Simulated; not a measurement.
A run of the program is set up as follows.

The input input.yaml:

```yaml
crystal:
  lattice:
    - [0.0, 2.179, 2.179]
    - [2.179, 0.0, 2.179]
    - [2.179, 2.179, 0.0]
  atoms:
    - { symbol: Si, position: [0.0, 0.0, 0.0] }
    - { symbol: C, position: [0.75, 0.75, 0.75] }
kpoints:
  mp_grid: { grid: [6, 6, 6] }
scf:
  occupations: { method: fermi_dirac, width: 0.05 }
hamiltonian:
  xc: pbe
  pseudopotentials: { kind: all_electron, datasets: crystal }
output:
  forces: true
  stress: true
  eigenvalues: true
  elf: true
  volumetric_format: npy
```

Potentials or basis: all-electron PAW datasets made for the crystal.

The run is started by

```sh
$ dft run input.yaml --threads 1 --pin off --max-ram 3072MiB --backend cpu --events-out ev --progress --plain --runs-dir out
```

Problem. What does it give for the band gap on the k mesh?

Solution. 1.35 eV, indirect (least direct gap 4.54 eV).

Problem. Predict the pressure.

Solution. 3.3 GPa.

**What was measured.**

From “Insight into the structural, elastic and electronic properties of a new orthorhombic 6O-SiC polytype”, 2020, pmc:7200658, for a bulk crystal of SiC: band gap 2.4 eV (indirect).

Against the measured gap of SiC, 2.4 eV (indirect; quoted in “Insight into the structural, elastic and electronic properties of a new orthorhombic 6O-SiC polytype”, 2020, pmc:7200658), the calculated 1.35 eV is off by -1.05 eV. The value is that of PBE on a finite k mesh, which can miss the band edges, without temperature or zero-point motion. Semilocal functionals fall short of measured gaps as a rule.

Run time: the PBE single point behind this (2 atoms in its input) took 4.3 s of wall time on one thread of Arm Neoverse N1, with a peak memory of 0.33 GiB. The host was shared, so the time is rough. The program was a development build.
